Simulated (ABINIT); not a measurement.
# NbRu (C2/m) in ABINIT: equation of state

Aim: energy against volume of NbRu in PBEsol, for its equilibrium volume and stiffness.

All numbers are computed with ABINIT 10.8.3 (patched build); they aren't measurements. Logs are shortened: lines on timing, memory, paths and dates and some standing lists are left out, and cuts for length are marked. The log counts tension as positive stress, the text compression.

### 1 Starting point

It takes space group C2/m (No. 12, monoclinic). The conventional cell has a = 4.658 Å, b = 3.274 Å, c = 4.237 Å, α = 90.00°, β = 90.20°, γ = 90.00°. Around Ru (site symmetry 2/m) lie 4 Nb at 2.68 Å and 4 Ru at 2.85 Å. Around Nb (site symmetry 2/m) lie 4 Ru at 2.68 Å and 4 Nb at 2.85 Å.

The cell comes from a database or a generator and needn't be the stable form of this composition.

### 2 Equation of state, PBEsol

Input file run.abi:

```
# Datasets: one volume each
ndtset 7
getwfk -1
scalecart1 3*0.9795861087
scalecart2 3*0.9864848297
scalecart3 3*0.9932883884
scalecart4 3*1.0000000000
scalecart5 3*1.0066227096
scalecart6 3*1.0131594038
scalecart7 3*1.0196128224

# Pseudopotentials
pp_dirpath "./"
pseudos "Ru.GGA_PBE-JTH.xml, Nb.GGA_PBE-JTH.xml"

# Structure
acell 3*1.0 Angstrom
rprim
     2.3289332520    -1.6371250000     0.0000000000
     2.3289332520     1.6371250000     0.0000000000
    -0.0144865691     0.0000000000     4.2370870204
ntypat 2
znucl 44 41
natom 2
typat 1 2
chkprim 0
chksymtnons 0
tolsym 1.0e-6
xred
     0.5000000000     0.5000000000     0.5000000000
     0.0000000000     0.0000000000     0.0000000000

# Plane-wave basis
ecut 16.0
pawecutdg 32.0
pawxcdev 0

# k points
kptopt 1
ngkpt 10 10 6
nshiftk 1
shiftk 0.0 0.0 0.0

# Exchange and correlation
ixc -116133

# Bands and occupations
nband 19
occopt 3
tsmear 0.00183747

# SCF cycle
nstep 100
tolvrs 1.0e-9

# Output
iomode 3
prtwf 1
prtden 0
prteig 0
prtebands 0
```

Potentials or basis: JTH PAW PBE v2.0.

Run with:

```bash
$ abinit run.abi > log 2>&1
```

run.abo:

```text
.Version 10.8.3 of ABINIT
 DATASET    1 : space group C2/m (# 12); Bravais mC (1-face-center monocl.)
================================================================================
 Values of the parameters that define the memory need for DATASET  1.
     intxc =       0    ionmov =       0      iscf =      17    lmnmax =      18
     lnmax =       6     mgfft =      30  mpssoang =       3    mqgrid =    3001
     natom =       2  nloc_mem =       2    nspden =       1   nspinor =       1
    nsppol =       1      nsym =       4    n1xccc =       1    ntypat =       2
    occopt =       3   xclevel =       2
       mpw =         646          nfft =       12000          nkpt =         172
 PAW method is used; the additional fine FFT grid is defined by:
   mgfftf=        40    nfftf =     36000
================================================================================
================================================================================
[... 71 lines left out ...]
 DATASET    7 : space group C2/m (# 12); Bravais mC (1-face-center monocl.)
================================================================================
 Values of the parameters that define the memory need for DATASET  7.
     intxc =       0    ionmov =       0      iscf =      17    lmnmax =      18
     lnmax =       6     mgfft =      30  mpssoang =       3    mqgrid =    3001
     natom =       2  nloc_mem =       2    nspden =       1   nspinor =       1
    nsppol =       1      nsym =       4    n1xccc =       1    ntypat =       2
    occopt =       3   xclevel =       2
       mpw =         728          nfft =       12000          nkpt =         172
 PAW method is used; the additional fine FFT grid is defined by:
   mgfftf=        45    nfftf =     40500
================================================================================
================================================================================

--------------------------------------------------------------------------------
------------- Echo of variables that govern the present computation ------------
--------------------------------------------------------------------------------
 -outvars: echo values of preprocessed input variables --------
            acell      1.8897261259E+00  1.8897261259E+00  1.8897261259E+00 Bohr
              amu      1.01070000E+02  9.29063800E+01
          chkprim           0
      chksymtnons           0
             ecut      1.60000000E+01 Hartree
           getwfk          -1
                       outvar_i_n : Printing only first  50 k-points.
              ixc     -116133
           jdtset        1    2    3    4    5    6    7
                       outvar_i_n : Printing only first  50 k-points.
         kptrlatt       10    0    0      0   10    0      0    0    6
          kptrlen1     4.70611632E+01
          kptrlen2     4.73925908E+01
          kptrlen3     4.77194466E+01
          kptrlen4     4.80418850E+01
          kptrlen5     4.83600525E+01
          kptrlen6     4.86740876E+01
          kptrlen7     4.89841220E+01
            natom           2
            nband          19
           ndtset           7
            ngfft          20      20      30
          ngfftdg1         30      30      40
          ngfftdg2         30      30      45
          ngfftdg3         30      30      45
          ngfftdg4         30      30      45
          ngfftdg5         30      30      45
          ngfftdg6         30      30      45
          ngfftdg7         30      30      45
             nkpt         172
            nstep         100
             nsym           4
           ntypat           2
                       prtocc : prtvol=0, do not print more k-points.
           occopt           3
        pawecutdg      3.20000000E+01 Hartree
         pawxcdev           0
           prtden           0
        prtebands           0
           prteig           0
            rprim1     2.2813906617E+00 -1.6037049082E+00  0.0000000000E+00
                       2.2813906617E+00  1.6037049082E+00  0.0000000000E+00
                      -1.4190841853E-02  0.0000000000E+00  4.1505915865E+00
            rprim2     2.2974573225E+00 -1.6149989768E+00  0.0000000000E+00
                       2.2974573225E+00  1.6149989768E+00  0.0000000000E+00
                      -1.4290780652E-02  0.0000000000E+00  4.1798220677E+00
            rprim3     2.3133023566E+00 -1.6261372529E+00  0.0000000000E+00
                       2.3133023566E+00  1.6261372529E+00  0.0000000000E+00
                      -1.4389340875E-02  0.0000000000E+00  4.2086493380E+00
            rprim4     2.3289332520E+00 -1.6371250000E+00  0.0000000000E+00
                       2.3289332520E+00  1.6371250000E+00  0.0000000000E+00
                      -1.4486569100E-02  0.0000000000E+00  4.2370870204E+00
            rprim5     2.3443571006E+00 -1.6479672035E+00  0.0000000000E+00
                       2.3443571006E+00  1.6479672035E+00  0.0000000000E+00
                      -1.4582509440E-02  0.0000000000E+00  4.2651480173E+00
            rprim6     2.3595806251E+00 -1.6586685889E+00  0.0000000000E+00
                       2.3595806251E+00  1.6586685889E+00  0.0000000000E+00
                      -1.4677203712E-02  0.0000000000E+00  4.2928445594E+00
            rprim7     2.3746102063E+00 -1.6692336419E+00  0.0000000000E+00
                       2.3746102063E+00  1.6692336419E+00  0.0000000000E+00
                      -1.4770691607E-02  0.0000000000E+00  4.3201882556E+00
          spgroup          12
           tolsym      1.00000000E-06
           tolvrs      1.00000000E-09
           tsmear      1.83747000E-03 Hartree
            typat      1  2
           useylm           1
                       outvars : Printing only first  50 k-points.
           xangst1     2.2742952408E+00  0.0000000000E+00  2.0752957933E+00
                       0.0000000000E+00  0.0000000000E+00  0.0000000000E+00
           xangst2     2.2903119322E+00  0.0000000000E+00  2.0899110339E+00
                       0.0000000000E+00  0.0000000000E+00  0.0000000000E+00
           xangst3     2.3061076861E+00  0.0000000000E+00  2.1043246690E+00
                       0.0000000000E+00  0.0000000000E+00  0.0000000000E+00
           xangst4     2.3216899674E+00  0.0000000000E+00  2.1185435102E+00
                       0.0000000000E+00  0.0000000000E+00  0.0000000000E+00
           xangst5     2.3370658459E+00  0.0000000000E+00  2.1325740086E+00
                       0.0000000000E+00  0.0000000000E+00  0.0000000000E+00
           xangst6     2.3522420232E+00  0.0000000000E+00  2.1464222797E+00
                       0.0000000000E+00  0.0000000000E+00  0.0000000000E+00
           xangst7     2.3672248604E+00  0.0000000000E+00  2.1600941278E+00
                       0.0000000000E+00  0.0000000000E+00  0.0000000000E+00
            xcart1     4.2977951346E+00  0.0000000000E+00  3.9217406795E+00
                       0.0000000000E+00  0.0000000000E+00  0.0000000000E+00
            xcart2     4.3280622947E+00  0.0000000000E+00  3.9493594815E+00
                       0.0000000000E+00  0.0000000000E+00  0.0000000000E+00
            xcart3     4.3579119436E+00  0.0000000000E+00  3.9765973044E+00
                       0.0000000000E+00  0.0000000000E+00  0.0000000000E+00
            xcart4     4.3873581877E+00  0.0000000000E+00  4.0034670201E+00
                       0.0000000000E+00  0.0000000000E+00  0.0000000000E+00
            xcart5     4.4164143869E+00  0.0000000000E+00  4.0299808196E+00
                       0.0000000000E+00  0.0000000000E+00  0.0000000000E+00
            xcart6     4.4450932058E+00  0.0000000000E+00  4.0561502592E+00
                       0.0000000000E+00  0.0000000000E+00  0.0000000000E+00
            xcart7     4.4734066647E+00  0.0000000000E+00  4.0819863077E+00
                       0.0000000000E+00  0.0000000000E+00  0.0000000000E+00
             xred      5.0000000000E-01  5.0000000000E-01  5.0000000000E-01
                       0.0000000000E+00  0.0000000000E+00  0.0000000000E+00
            znucl       44.00000   41.00000

================================================================================

 chkinp: Checking input parameters for consistency, jdtset=   1.

 chkinp: Checking input parameters for consistency, jdtset=   2.
[... 36 lines left out ...]
 getcut: wavevector=  0.0000  0.0000  0.0000  ngfft=  30  30  40
         ecut(hartree)=     32.000   => boxcut(ratio)=   2.00268

--- Pseudopotential description ------------------------------------------------
- pspini: atom type   1  psp file is ./Ru.GGA_PBE-JTH.xml
 Pseudopotential format is: paw10
 basis_size (lnmax)=  6 (lmn_size= 18), orbitals=   0   0   1   1   2   2
 Spheres core radius: rc_sph= 2.21046734
 Shapefunction is SIN type: shapef(r)=[sin(pi*r/rshp)/(pi*r/rshp)]**2
 Radius for shape functions =  2.00219127
 Compensation charge density is not taken into account in XC energy/potential

- pspini: atom type   2  psp file is ./Nb.GGA_PBE-JTH.xml
 Pseudopotential format is: paw10
 basis_size (lnmax)=  6 (lmn_size= 18), orbitals=   0   0   1   1   2   2
 Spheres core radius: rc_sph= 2.22094190
 Shapefunction is BESSEL type: shapef(r,l)=aa(1,l)*jl(q(1,l)*r)+aa(2,l)*jl(q(2,l)*r)
 Radius for shape functions =  1.90969629
 Compensation charge density is not taken into account in XC energy/potential

   1.38674105E+03                                ecore*ucvol(ha*bohr**3)
--------------------------------------------------------------------------------

================================================================================

--- !BeginCycle
iteration_state: {dtset: 1, }
solver: {iscf: 17, nstep: 100, nline: 4, wfoptalg: 10, }
tolerances: {tolvrs: 1.00E-09, }
...
[... 1248 lines left out ...]
-Cartesian components of stress tensor (GPa)         [Pressure= -2.0682E+01 GPa]
- sigma(1 1)=  1.98349433E+01  sigma(3 2)=  0.00000000E+00
- sigma(2 2)=  2.02649651E+01  sigma(3 1)= -1.83653969E-01
- sigma(3 3)=  2.19453186E+01  sigma(2 1)=  0.00000000E+00

== END DATASET(S) ==============================================================
================================================================================

 -outvars: echo values of variables after computation  --------
            acell      1.8897261259E+00  1.8897261259E+00  1.8897261259E+00 Bohr
           etotal1    -1.5321576298E+02
           etotal2    -1.5321600964E+02
           etotal3    -1.5321551049E+02
           etotal4    -1.5321434354E+02
           etotal5    -1.5321257394E+02
           etotal6    -1.5321026385E+02
           etotal7    -1.5320746696E+02
            fcart1    -0.0000000000E+00 -0.0000000000E+00 -0.0000000000E+00
                      -0.0000000000E+00 -0.0000000000E+00 -0.0000000000E+00
            fcart2    -0.0000000000E+00 -0.0000000000E+00 -0.0000000000E+00
                      -0.0000000000E+00 -0.0000000000E+00 -0.0000000000E+00
            fcart3    -0.0000000000E+00 -0.0000000000E+00 -0.0000000000E+00
                      -0.0000000000E+00 -0.0000000000E+00 -0.0000000000E+00
            fcart4    -0.0000000000E+00 -0.0000000000E+00 -0.0000000000E+00
                      -0.0000000000E+00 -0.0000000000E+00 -0.0000000000E+00
            fcart5    -0.0000000000E+00 -0.0000000000E+00 -0.0000000000E+00
                      -0.0000000000E+00 -0.0000000000E+00 -0.0000000000E+00
[... 38 lines left out ...]
                       0.0000000000E+00 -6.2422715215E-06  0.0000000000E+00
           xangst1     2.2742952408E+00  0.0000000000E+00  2.0752957933E+00
                       0.0000000000E+00  0.0000000000E+00  0.0000000000E+00
           xangst2     2.2903119322E+00  0.0000000000E+00  2.0899110339E+00
                       0.0000000000E+00  0.0000000000E+00  0.0000000000E+00
           xangst3     2.3061076861E+00  0.0000000000E+00  2.1043246690E+00
                       0.0000000000E+00  0.0000000000E+00  0.0000000000E+00
           xangst4     2.3216899674E+00  0.0000000000E+00  2.1185435102E+00
                       0.0000000000E+00  0.0000000000E+00  0.0000000000E+00
           xangst5     2.3370658459E+00  0.0000000000E+00  2.1325740086E+00
                       0.0000000000E+00  0.0000000000E+00  0.0000000000E+00
           xangst6     2.3522420232E+00  0.0000000000E+00  2.1464222797E+00
                       0.0000000000E+00  0.0000000000E+00  0.0000000000E+00
           xangst7     2.3672248604E+00  0.0000000000E+00  2.1600941278E+00
                       0.0000000000E+00  0.0000000000E+00  0.0000000000E+00
             xred      5.0000000000E-01  5.0000000000E-01  5.0000000000E-01
                       0.0000000000E+00  0.0000000000E+00  0.0000000000E+00
 Calculation completed.
```

Run time: 6.7 min. Hardware: 1 thread of Arm Neoverse V2, shared host; peak memory 0.19 GiB.

What came out:

* Equilibrium volume: 15.45 Å³/atom
* Bulk modulus at fixed shape and positions: 245 GPa
* Pressure derivative of the bulk modulus: 4.1

Energy against volume, from the lowest point:
| volume (Å³/atom) | energy (meV/atom) |
| --- | --- |
| 15.186 | 3.36 |
| 15.509 | 0.00 |
| 15.832 | 6.79 |
| 16.155 | 22.67 |
| 16.478 | 46.75 |
| 16.801 | 78.18 |
| 17.124 | 116.23 |

Caveat: pressures at fixed basis lie under the slope of the energies; the cell was scaled at fixed shape and fractional positions, which overstates the stiffness of a crystal with free parameters, most of all of layers and chains; the PAW data sets were made with another functional, which shifts forces and pressure a little.
